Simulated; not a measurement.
**How far is PAW off for YbSb?**

```xyz
2
Lattice="0.0000 3.1906 3.1906 3.1906 0.0000 3.1906 3.1906 3.1906 0.0000" Properties=species:S:1:pos:R:3 pbc="T T T"
Yb    0.0000    0.0000    0.0000
Sb    3.1906    3.1906    3.1906
```

Atom numbers follow the list: Yb1, Sb2.

The cell is the one relaxed in the Materials Project (mp-1916), not relaxed further here; entries there can be hypothetical.

Semilocal functionals without a Hubbard term describe localised f shells poorly; where the shell is localised, the real material differs.

No spin–orbit coupling, which matters for the heavy atoms here.

Levels of theory: DFT, PBEsol, PAW with the program's default frozen-core files, scalar-relativistic; DFT, PBEsol, all-electron LAPW, scalar-relativistic.

For PAW: a Γ-centred 10×10×10 k mesh, Fermi–Dirac smearing of 0.03 eV, cutoff 420 eV, no spin polarisation; the PAW files were made with PBE, and the program remakes their frozen cores for this functional. LAPW targets a basis error of 0.25 meV/atom. The runs share mesh, smearing and spin set-up. Plane-wave (PAW) pressures include the program's estimate of the Pulay term.

Stress and pressure are positive in compression.

Levels count from the Fermi level.

PAW results:

```tsv
quantity	PAW
pressure (GPa)	-4.82
highest filled level at U (eV)	-0.060
lowest empty level at U (eV)	2.214
highest filled level at Γ (eV)	-0.262
lowest empty level at Γ (eV)	1.403
highest filled level at X (eV)	-0.230
lowest empty level at X (eV)	0.199
```

(1) What does LAPW (all electrons) give for the same quantities?

Answers

(1) 
| quantity | LAPW |
| --- | --- |
| pressure (GPa) | -4.81 |
| highest filled level at U (eV) | -0.061 |
| lowest empty level at U (eV) | 2.216 |
| highest filled level at Γ (eV) | -0.263 |
| lowest empty level at Γ (eV) | 1.403 |
| highest filled level at X (eV) | -0.233 |
| lowest empty level at X (eV) | 0.199 |

Timing: of two timed runs behind this (inputs of 2 atoms), the shorter took 15 s of wall time and the longer 37 s, on one thread (processor not recorded). The program was a development build.
